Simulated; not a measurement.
**GeI2 (P-3m1): the band gap by level of theory**

All numbers come from a plane-wave code. The values are computed, non-magnetic, and not measurements.

Structure: GeI2 (started from an entry of an open crystallographic database), at its r2SCAN+rVV10 minimum. The symmetry is P-3m1 (No. 164, trigonal); conventional cell a = 4.224 Å, c = 6.883 Å, 35.46 Å³ an atom. Ge is surrounded by 6 I at 3.00 Å; I is surrounded by 3 Ge at 3.00 Å.

```
Ge I
1.0
     4.22443    0.00000    0.00000
    -2.11221    3.65846    0.00000
     0.00000    0.00000    6.88331
Ge I
1 2
Cartesian
  0.0000 0.0000 0.0000
  0.0000 2.4390 1.7464
  2.1122 1.2195 5.1369
```

Relaxed lattice by functional, symmetry kept:

| functional | k mesh | a (Å) | c (Å) | volume (Å³/atom) |
| --- | --- | --- | --- | --- |
| PBE-D3(BJ) | 6×6×4 | 4.215 | 6.850 | 35.13 |
| r2SCAN+rVV10 | 6×6×4 | 4.224 | 6.883 | 35.46 |
| PBE-D4 | 6×6×4 | 4.210 | 6.831 | 34.95 |

Gaps on the r2SCAN+rVV10 cell, each the least over its mesh and the special points:

| level | k mesh | gap (eV) | kind | edges | least direct gap (eV) |
| --- | --- | --- | --- | --- | --- |
| LDA | 12×12×4 | 1.81 | indirect | (-0.151, 0, -0.294) → A | 1.86 |
| PBE+SOC | 12×12×4 | 1.79 | indirect | (0, 1/6, -1/4) → A | 1.79 |
| r2SCAN | 12×12×4 | 2.22 | indirect | (-0.151, 0, -0.294) → A | 2.24 |
| HSE06 | 6×6×4 | 2.58 | indirect | (-0.151, 0, -0.294) → A | 2.61 |
| DDH-PBE0 | 6×6×4 | 2.57 | indirect | (-0.151, 0, -0.294) → A | 2.61 |
| PBE0 | 6×6×4 | 3.22 | indirect | (-0.151, 0, -0.294) → A | 3.25 |

Wave cutoffs: 420 eV, 500 eV (r2SCAN).
Points off the special ones are mesh points or PBE's searched band edges, reused at the other levels. PBE's own run along the path (1.92 eV) came before the search for the edges and missed one, so it isn't listed.

With HSE06 the valence top lies at k = (-0.151, 0, -0.294) and the conduction bottom at A, 2.58 eV higher; the smallest vertical gap, at A, is 2.61 eV.

Direct and least gap lie within 0.04 eV at some levels, so the kind of gap isn't settled.

r2SCAN (ground state on 6×6×4): The electronic dielectric tensor ε∞ is 8.39 along x and y, 5.34 along z. Born charges, averaged over directions: Ge +3.77, I -1.89 e. PBE (ground state on 6×6×4): The electronic dielectric tensor ε∞ is 8.87 along x and y, 5.64 along z. Born charges, averaged over directions: Ge +3.62, I -1.81 e.

Only the levels marked +SOC include spin-orbit coupling.

Coordinates of k points refer to the reciprocal vectors of the primitive cell of the runs.

The meshes of the hybrids are coarse, so their gaps aren't converged to the digits shown.

Timing: 12 timed runs behind this (inputs of 3 atoms) needed 3.6 s to 3.3 min of wall time each (median 26 s), on 2 threads (processor not recorded). Among them: LDA single point, 3.6 s; PBE band structure, 4.9 s; PBE-D3(BJ) relaxation, 5.8 s; r2SCAN single point, 7 s; HSE06 single point, 2.1 min; PBE0 single point, 2.2 min. Launch command: `dft run input.yaml --threads 2 --pin off --max-ram 2211MiB --backend cpu --events-out ev --progress --plain --runs-dir out`. This isn't a like-for-like benchmark. The program was a development build.
